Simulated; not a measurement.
Debugging a relaxation followed by a look at the electronic structure of HgSe, space group Fm-3m (unnamed code through its Python package).

Script `pipeline.py`:
```python
"""From the given cell of HgSe to a relaxed cell, its gap and its density of states."""

import warnings

import dft as az
import numpy as np

OCCUPATIONS = "Fixed"


def count_gap(report):
    # lowest empty less highest filled band, counting bands; zero where they overlap
    return max(report.get("gap_by_band_count_ev") or 0.0, 0.0)


def configured(crystal, spacing):
    return (
        crystal.calculation()
        .occupations(OCCUPATIONS)
        .kpoints(spacing=spacing)
    )


def main() -> None:
    warnings.simplefilter("ignore", az.DeckWarning)

    xtal = (
        az.Lattice.of((0.0, 2.904612, 2.904612), (2.904612, 0.0, 2.904612), (2.904612, 2.904612, 0.0))
        .atom("Hg", (0.0, 0.0, 0.0))
        .atom("Se", (0.5, 0.5, 0.5))
    )

    relaxed = configured(xtal, 0.4).relax(cell=True, force_tolerance=0.02, max_steps=40).checkpoint(write="relax.run").run(threads=1)
    cell = np.asarray(relaxed.lattice.cell_ang)
    print("relaxed edges (A):", np.linalg.norm(cell, axis=1).round(4), " volume:", round(abs(np.linalg.det(cell)), 3), "A^3")
    for site in relaxed.lattice.sites:
        print(" ", site.symbol, np.round(site.position_frac, 4) + 0.0)

    final = az.Crystal.from_checkpoint("relax.run")
    out = configured(final, 0.3).stress().band_table().density_of_states(energy_step=0.05).run(threads=1)
    summary = out.report
    dos = out.density_of_states()
    print(f"pressure at the relaxed cell {np.trace(summary['stress_gpa']) / 3:.3f} GPa, gap by band count {count_gap(summary):.3f} eV")
    if count_gap(summary) == 0:
        print("states/eV at the Fermi level:", round(float(np.interp(dos.fermi_ev, dos.energies_ev, dos.spin_summed_g_bin_mean_per_ev)), 3))


if __name__ == "__main__":
    main()
```

```console
$ python pipeline.py
RunWarning: iter 1: σ=0 fill of 18 bands saw a band overlap (occupied 10.8451 eV > unoccupied 9.3939 eV) — on an unconverged iterate often a transient of an unconverged empty band; one that stands at [...]
RunWarning: a fill by count may have filled part of one level: at k-index 0 the highest filled band, 9.627528 eV, and the lowest empty band, 9.627528 eV, stand 7.105e-15 eV apart, within the solve's [...]
RunWarning: the bands overlap at the fill by count (18 filled at each k-point of a channel): the highest filled level, 10.664766 eV at k-index 6, stands 1.5086 eV over the lowest empty one, 9.156119 [...]
relaxed edges (A): [4.1275 4.1275 4.1275]  volume: 49.723 A^3
  Hg [0. 0. 0.]
  Se [0.5 0.5 0.5]
pressure at the relaxed cell -0.397 GPa, gap by band count 0.000 eV
states/eV at the Fermi level: 0.222
```
(Warnings from the package without file and line, shortened, repeats left out.)

The script ran to its end, but the result can't be trusted. Why?

The fault: fixed occupations, though the bands overlap at this level of theory. Mended:

`pipeline.py`
```python
"""From the given cell of HgSe to a relaxed cell, its gap and its density of states."""

import warnings

import dft as az
import numpy as np

OCCUPATIONS = "fermi_dirac"
SIGMA = 0.05


def count_gap(report):
    # lowest empty less highest filled band, counting bands; zero where they overlap
    return max(report.get("gap_by_band_count_ev") or 0.0, 0.0)


def configured(crystal, spacing):
    return (
        crystal.calculation()
        .occupations(OCCUPATIONS, width=SIGMA)
        .kpoints(spacing=spacing)
    )


def main() -> None:
    warnings.simplefilter("ignore", az.DeckWarning)

    xtal = (
        az.Lattice.of((0.0, 2.904612, 2.904612), (2.904612, 0.0, 2.904612), (2.904612, 2.904612, 0.0))
        .atom("Hg", (0.0, 0.0, 0.0))
        .atom("Se", (0.5, 0.5, 0.5))
    )

    relaxed = configured(xtal, 0.4).relax(cell=True, force_tolerance=0.02, max_steps=40).checkpoint(write="relax.run").run(threads=1)
    cell = np.asarray(relaxed.lattice.cell_ang)
    print("relaxed edges (A):", np.linalg.norm(cell, axis=1).round(4), " volume:", round(abs(np.linalg.det(cell)), 3), "A^3")
    for site in relaxed.lattice.sites:
        print(" ", site.symbol, np.round(site.position_frac, 4) + 0.0)

    final = az.Crystal.from_checkpoint("relax.run")
    out = configured(final, 0.3).stress().band_table().density_of_states(energy_step=0.05).run(threads=1)
    summary = out.report
    dos = out.density_of_states()
    print(f"pressure at the relaxed cell {np.trace(summary['stress_gpa']) / 3:.3f} GPa, gap by band count {count_gap(summary):.3f} eV")
    if count_gap(summary) == 0:
        print("states/eV at the Fermi level:", round(float(np.interp(dos.fermi_ev, dos.energies_ev, dos.spin_summed_g_bin_mean_per_ev)), 3))


if __name__ == "__main__":
    main()
```

After the fix:

Running `python pipeline.py` prints:
```text
relaxed edges (A): [4.0993 4.0993 4.0993]  volume: 48.709 A^3
  Hg [0. 0. 0.]
  Se [0.5 0.5 0.5]
pressure at the relaxed cell -0.009 GPa, gap by band count 0.000 eV
states/eV at the Fermi level: 0.318
```

Reading the output:
- The mesh is modest for a metal, so energies can be off by several to tens of meV an atom and pressures by half a GPa or more; differences at equal mesh fare better.
- The zero of the levels is a convention of the potentials, so an absolute Fermi energy is no work function.
- A gap by band count of zero or less means overlapping bands, a metal.
- No functional is typed, so the default, PBE, holds.
- This cell is a computed structure, which may not be the phase found in nature.
- Gaps and levels are Kohn-Sham values on a finite set of k-points, without spin-orbit coupling.
- Where the second run takes another functional or mesh than the relaxation, its pressure isn't zero; pressure is positive in compression.
- The computed bands are complete only to about 5.2 eV above the Fermi level; beyond that the density of states is undercounted.
- The whole script took 4.8 s on 1 thread of Arm Neoverse V1, on a shared host, peak memory 0.4 GiB.

(Lines on the test bed's own set-up are left out of the output.)
